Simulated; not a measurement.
# Deforming InRh

```
CELL_PARAMETERS angstrom
3.19600 0.00000 0.00000
0.00000 3.19600 0.00000
0.00000 0.00000 3.19600
ATOMIC_POSITIONS crystal
In 0.50000 0.50000 0.50000
Rh 0.00000 0.00000 0.00000
```

Atom numbers follow the list: In1, Rh2.

The geometry is COD entry 1539275, unchecked; take it as a test cell.

No spin–orbit coupling, which matters for the heavy atoms here.

These are results of DFT, PBE, all-electron LAPW, scalar-relativistic, not measurements.

Settings: a Γ-centred 10×10×10 k mesh, Fermi–Dirac smearing of 0.03 eV, basis error target 1 meV/atom, no spin polarisation.

The unchanged cell is at 6.40 GPa.

In a metal, stresses and small energies carry noise from the k mesh.

x, y and z are the Cartesian axes of the cell as listed; fractional coordinates follow a strain, and an engineering shear is twice the off-diagonal strain component.

(1) One change gave: energy change +5 meV/atom; stress change (xx, yy, zz, yz, xz, xy) 0.23, 0.23, 0.23, -1.49, -1.49, -1.49 GPa, compression positive. Which change was it?
A. atom 1 (In) moved by (0.0693, 0.0693, 0.0693) Å
B. xy engineering shear strain of -2 %
C. equal xy, yz and zx engineering shear strains of +2 %

## Answers

(1) C. For xy engineering shear strain of -2 %: energy change +2 meV/atom; stress change (xx, yy, zz, yz, xz, xy) 0.07, 0.07, 0.12, 0.00, 0.00, 1.59 GPa, compression positive. For atom 1 (In) moved by (0.0693, 0.0693, 0.0693) Å: energy change +24 meV/atom; stress change (xx, yy, zz, yz, xz, xy) 1.01, 1.01, 1.01, 0.74, 0.74, 0.74 GPa, compression positive; change of the force on In1 (-0.475, -0.475, -0.475) eV/Å.

Time and hardware: 4 timed runs behind this (inputs of 2 atoms) needed 19 to 41 s of wall time each, on one thread of Intel Xeon 6975P-C (Granite Rapids), where recorded. Some hosts were shared with other jobs. The program was a development build.
